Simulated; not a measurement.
# ScPt: a single-point run

The task is a single-point run on ScPt. The structure is shown as the input types it.

Computed with an electronic-structure code (DFT, PBE, all-electron LAPW, scalar-relativistic, unless a step's input says otherwise).

**1. The starting structure**

Symmetry: Pm-3m, No. 221, cubic system. Conventional cell: a = 3.289 Å, b = 3.289 Å, c = 3.289 Å, α = 90.00°, β = 90.00°, γ = 90.00°. Around Sc (site symmetry m-3m) lie 8 Pt at 2.85 Å. Pt (site symmetry m-3m) has 8 Sc at 2.85 Å as nearest neighbours.

Structure file:

```cif
data_structure
_symmetry_space_group_name_H-M 'P 1'
_symmetry_Int_Tables_number 1
_cell_length_a 3.2894
_cell_length_b 3.2894
_cell_length_c 3.2894
_cell_angle_alpha 90.000
_cell_angle_beta 90.000
_cell_angle_gamma 90.000
_cell_volume 35.59
loop_
_atom_site_label
_atom_site_type_symbol
_atom_site_fract_x
_atom_site_fract_y
_atom_site_fract_z
_atom_site_occupancy
Sc1 Sc 0.50000 0.50000 0.50000 1
Pt1 Pt 0.00000 0.00000 0.00000 1
```

**2. Running it**

Contents of input.yaml:

```yaml
crystal:
  lattice:
    - [3.28943285, 0.0, 0.0]
    - [0.0, 3.28943285, 0.0]
    - [0.0, 0.0, 3.28943285]
  atoms:
    - { symbol: Sc, position: [0.5, 0.5, 0.5] }
    - { symbol: Pt, position: [0.0, 0.0, 0.0] }
kpoints:
  mp_grid: { grid: [12, 11, 13] }
  band_path:
    path:
      - [0.0, 0.0, 0.0]
      - [0.0, 0.5, 0.0]
      - [0.5, 0.5, 0.0]
      - [0.0, 0.0, 0.0]
      - [0.5, 0.5, 0.5]
      - [0.0, 0.5, 0.0]
      - [0.5, 0.5, 0.5]
      - [0.5, 0.5, 0.0]
    npoints: 14
scf:
  occupations: { method: fermi_dirac, width: 0.08 }
  max_iter: 80
hamiltonian:
  xc: pbe
  pseudopotentials: { kind: all_electron, lapw: { basis_error: 0.001 } }
output:
  forces: true
  stress: true
  eigenvalues: true
  populations: true
```

Started as:

```console
dft run input.yaml --threads 1 --pin off --max-ram 2048MiB --backend cpu --events-out ev --progress --plain --runs-dir out
```

**Question.** How will this run end, and is anything wrong with its input?

The run converged and reported no error, with warnings (symmetry narrowed by mesh). Its log warns: «crystal.symmetry: narrowed to the stabiliser of the k-point mesh — unitary ops 48 → 8; excluded 40 operations that carry a point of the 12×11×13 mesh (shift [0, 0 ...»

Look at the input: kpoints.mp_grid.grid is [12, 11, 13]. The mesh doesn't respect the lattice's symmetry: fewer operations survive, and spurious anisotropy appears.

The test: set kpoints.mp_grid.grid to [12, 12, 12].

Cost: of two timed runs behind this (inputs of 2 atoms), the shorter needed 23 s of wall time and the longer 71 s, on one thread of Intel Xeon 6975P-C (Granite Rapids). The hosts were shared with other jobs. The program was a development build.
